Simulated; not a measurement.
Runs of the program on MoPt. It takes space group P-6m2 (No. 187, hexagonal). The conventional cell has a = 2.821 Å, b = 2.821 Å, c = 4.527 Å, α = 90.00°, β = 90.00°, γ = 120.00°. Pt (site symmetry -6m2) has 6 Mo at 2.79 Å and 6 Pt at 2.82 Å as nearest neighbours. Mo (site symmetry -6m2) has 6 Pt at 2.79 Å and 6 Mo at 2.82 Å as nearest neighbours. The cell comes from a database or a generator and needn't be the stable form of this composition.

| task | level | spin | cell | k mesh | cutoff (eV) | points for each segment of the path | gap on the mesh (eV) | pressure (GPa) | relaxed volume (Å³/atom) |
| --- | --- | --- | --- | --- | --- | --- | --- | --- | --- |
| band structure | RPBE | off | as given | 11 × 11 × 6 | 420 | 14 | none | (b) | - |
| relaxation of cell and atoms | BLYP | off | relaxed | 11 × 11 × 6 | 420 | - | none | 0.0 | 16.26 |
| band structure | r2SCAN | SOC, no magnetisation | as given | 8 × 8 × 5 | 500 | 14 | none | (a) | - |
| relaxation of cell and atoms | revPBE | off | relaxed | 11 × 11 × 6 | 420 | - | none | 0.0 | (c) |
| relaxation of cell and atoms | RPBE | off | relaxed | 11 × 11 × 6 | 420 | - | none | 0.0 | 15.72 |
| band structure | PBEsol | SOC, no magnetisation | as given | 8 × 8 × 5 | 420 | 14 | none | -11.1 | - |
| relaxation of cell and atoms | revPBE+D4 | off | relaxed | 11 × 11 × 6 | 420 | - | none | 0.0 | 15.01 |
| relaxation of cell and atoms | revPBE+D3(BJ) | off | relaxed | 11 × 11 × 6 | 420 | - | none | 0.0 | 14.79 |

Alike in all rows: potentials or basis built-in PAW; smearing fermi-dirac 0.05 eV.

**Question.** Estimate the missing entries.

**Answer.** (a) -6.8; (b) 1.9; (c) 15.65.

Caveats: the PAW data sets come from PBE, with cores solved anew for the run's functional, which leaves a small shift of forces and pressure; the plane-wave basis is chosen anew once the cell has moved, so the energies of steps on either side of that aren't comparable (some runs); pairwise dispersion overbinds metals, which lowers pressure and volume (some runs); spin-orbit coupling is left out, which moves the levels of the heavy elements (some runs).

A k mesh can miss the band edges, and rows without SOC leave out spin-orbit coupling on Mo, Pt.

A gap of «none» marks a metal or a gap under the smearing width.

Runs at the PBE level aren't shown here.

Run times: 8 timed runs behind this (inputs of 2 atoms) took 6.9 to 51 s of wall time each (median 22 s), on 2 threads of Intel Xeon at 2.5 GHz (Skylake/Cascade Lake). Of these: RPBE band structure, 6.9 s; RPBE cell relaxation, 21 s; revPBE+D4 cell relaxation, 22 s; BLYP cell relaxation, 23 s; PBEsol band structure with spin-orbit coupling, 27 s; r2SCAN band structure with spin-orbit coupling, 51 s. Launch command: `dft run input.yaml --threads 2 --pin off --max-ram 5632MiB --backend cpu --events-out ev --progress --plain --runs-dir out`. This isn't a like-for-like benchmark. The hosts were shared with other jobs. The program was a development build.
